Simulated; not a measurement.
**Notes on KAgSe**

```
CELL_PARAMETERS angstrom
4.58600 0.00000 0.00000
0.00000 4.58600 0.00000
0.00000 0.00000 7.70083
ATOMIC_POSITIONS crystal
Ag 0.00000 0.00000 0.00000
Ag 0.50000 0.50000 0.00000
Se 0.00000 0.50000 0.21580
Se 0.50000 0.00000 0.78420
K 0.00000 0.50000 0.65790
K 0.50000 0.00000 0.34210
```

Level: PBE, no spin polarisation; 420 eV; 6×6×4 Γ-centred mesh; fermi-dirac occupations (width 0.1 eV); the program, fixed geometry.

Which element gives electrons and which takes them?

Bader charges in e: K +0.76, Ag +0.18, Se -0.94. In the mean K gives up most and Se takes most.

Where is the largest force?

The largest is on K6 (and as large on other atoms): 0.10 eV/Å, components (0.00, 0.00, -0.10). It makes 73° with the line to a nearest neighbour, Se3 at 3.39 Å.

Is there a gap, and of what kind?

The gap is 0.47 eV, direct at the points sampled. A semilocal functional usually gives too small a gap.

What is the formation energy?

-0.67 eV an atom against the elements' usual phases (free molecules for gases, crystals otherwise, with no correction for O₂ or N₂), so it is bound against them; other compounds may still compete. Relaxing would lower it.

What is the character of the valence top and the conduction bottom?

Within 0.7 eV of the edges, the states project mainly on Se p (74 %) and Ag d (22 %) below the gap and on K s (39 %), Se p (21 %) and Se s (18 %) above it.

Origin: a database entry at a rescaled volume.

Run time: the run behind this (6 atoms in its input) took 48 s on one thread (processor not recorded). The program was a development build.
